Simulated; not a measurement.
**Two inputs for ZnH2O2**

Cell: a COD entry, its atoms then relaxed with PBE in this cell.

```cif
data_ZnH2O2
_symmetry_space_group_name_H-M 'P2_12_12_1'
_symmetry_Int_Tables_number 19
_cell_length_a 4.9085
_cell_length_b 5.1464
_cell_length_c 8.4880
_cell_angle_alpha 90.000
_cell_angle_beta 90.000
_cell_angle_gamma 90.000
loop_
_atom_site_label
_atom_site_type_symbol
_atom_site_symmetry_multiplicity
_atom_site_Wyckoff_symbol
_atom_site_fract_x
_atom_site_fract_y
_atom_site_fract_z
Zn Zn 4 a 0.0735 0.6459 0.6239
H5 H 4 a 0.4691 0.3607 0.8402
H9 H 4 a 0.2489 0.8216 0.1538
O13 O 4 a 0.1178 0.1137 0.0809
O17 O 4 a 0.1808 0.3173 0.7249
```

One atom of each set is listed.

Reference run. Level of theory: DFT, PBE, plane waves and PAW, scalar-relativistic, 420 eV cutoff, Γ-centred 5×4×3 k-points, Fermi–Dirac smearing 0.02 eV.

(1) The input is changed as follows: `scf.lower_state_search`: not typed → off; `kpoints.mp_grid.shift`: not typed → [0.5, 0.5, 0.5]. What happens to V_zz (10²¹ V/m²) and η?

Results:

(1) 

```
site  V_zz reference  η reference  V_zz changed  η changed
  Zn           -1.52         0.38         -1.52       0.38
  H5            2.94         0.05          2.94       0.05
  H9            3.01         0.04          3.01       0.04
 O13            7.43         0.90          7.43       0.90
 O17            8.01         0.91          8.01       0.91
```

All printed values agree.

Of two timed runs behind this (inputs of 20 atoms), the shorter took 73 s of wall time and the longer 5.9 min, on one thread of AMD EPYC 7571. Launch command: `dft run input.yaml --threads 1 --pin off --max-ram 3072MiB --backend cpu --events-out ev --progress --plain --runs-dir out`. The hosts were shared, and the program was a development build.
